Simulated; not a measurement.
A plane-wave DFT run (scalar-relativistic PAW potentials unless the input names others): input and command.

```yaml
crystal:
  lattice:
    - [11.0183953297, 0.0, 0.0]
    - [-5.5091976649, 9.5422102644, 0.0]
    - [0.0, 0.0, 4.499807702]
  atoms:
    - { symbol: Sr, position: [0.0, 0.0, 0.0] }
basis:
  ecutwfc: 500
kpoints:
  mp_grid: { grid: [6, 6, 8], kspacing: 0.3 }
hamiltonian:
  xc: r2scan
scf:
  occupations: { method: gaussian, width: 0.05 }
  max_iter: 100
output:
  forces: true
  eigenvalues: true
  stress: true
```

```bash
dft run input.yaml --threads 1 --pin off --max-ram 2560MiB --backend cpu --events-out ev --progress --plain --runs-dir out
```

What is wrong with this input?

The program refuses it, because of a mesh typed together with a spacing (kpoints.mp_grid.kspacing: not typed → 0.3). Without that key it is accepted.

Abridged log:
```
Error: invalid value for `kpoints.mp_grid.kspacing`: mutually exclusive with `grid` — set one or the other
```